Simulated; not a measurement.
# InGaN$_{2}$ (P3m1), a vibration from a frozen displacement

Method: DFT PBEsol, scalar-relativistic, plane waves, PAW. Cutoff 420 eV, Γ-centred 12×12×6 k-points, Gaussian smearing of 0.03 eV. No spin polarisation. Energies are free energies at this smearing, counted from the undisturbed cell; pressure is positive in compression.

Reference structure (relaxed at this level; it needn't be the usual structure):

```
In Ga N
1.0
     3.35356    0.00000    0.00000
    -1.67678    2.90426    0.00000
     0.00000    0.00000    5.49971
In Ga N
1 1 2
Direct
  0.00000 0.00000 0.99711
  0.66667 0.33333 0.49592
  0.66667 0.33333 0.14601
  0.00000 0.00000 0.60256
```

Atom 4 (N) is moved by x along the Cartesian unit vector (0.000, -0.611, -0.792); the cell and all other atoms stay fixed. The cell's volume is 53.57 Å³; the moved atoms weigh 14.007 u together and the others 198.548 u.

```
  x (Å)  ΔE (meV/cell) total force on the moved atoms along the move (eV/Å) pressure (GPa)
-0.4500        1316.79                                                6.3803          9.3156
-0.3375         710.86                                                4.4434          5.3537
-0.2250         306.32                                                2.7904          2.5431
-0.1125          75.21                                                1.3445          0.7771
 0.0000           0.00                                               -0.0006          0.0017
 0.1125          76.22                                               -1.3696          0.2364
 0.2250         314.08                                               -2.8966          1.5844
 0.3375         738.78                                               -4.7118          4.2163
 0.3938        1033.18                                               -5.7642          6.0797
 0.4500        1389.22                                               -6.9254          8.3393
```

Q: What frequency belongs to this motion?

A: The force constant is k = −dF/dx = 12.062 eV/Å², from the parabola through x = -0.1125, 0 and 0.1125. In every cell the moved atoms swing against the rest, so the mass is μ = m₁m₂/(m₁ + m₂) = 13.084 u, and ν̃ = 521.5 cm⁻¹ × √(|k|/μ) = 501 cm⁻¹. The pattern needn't be a normal mode: ν̃² is then a weighted mean of the squared nonzero frequencies at the zone centre of this cell, taken without macroscopic field, so it lies between the lowest and the highest of them.

Q: How far does the harmonic law reach?

A: At x = -0.450 Å, kx²/2 = 1221.32 meV against the computed 1316.79 meV (+7.8 %): the well is still close to harmonic there.

Cost: 10 runs of about 2.8 core-minutes in all, on Intel Xeon 6975P-C (Granite Rapids) (shared hosts).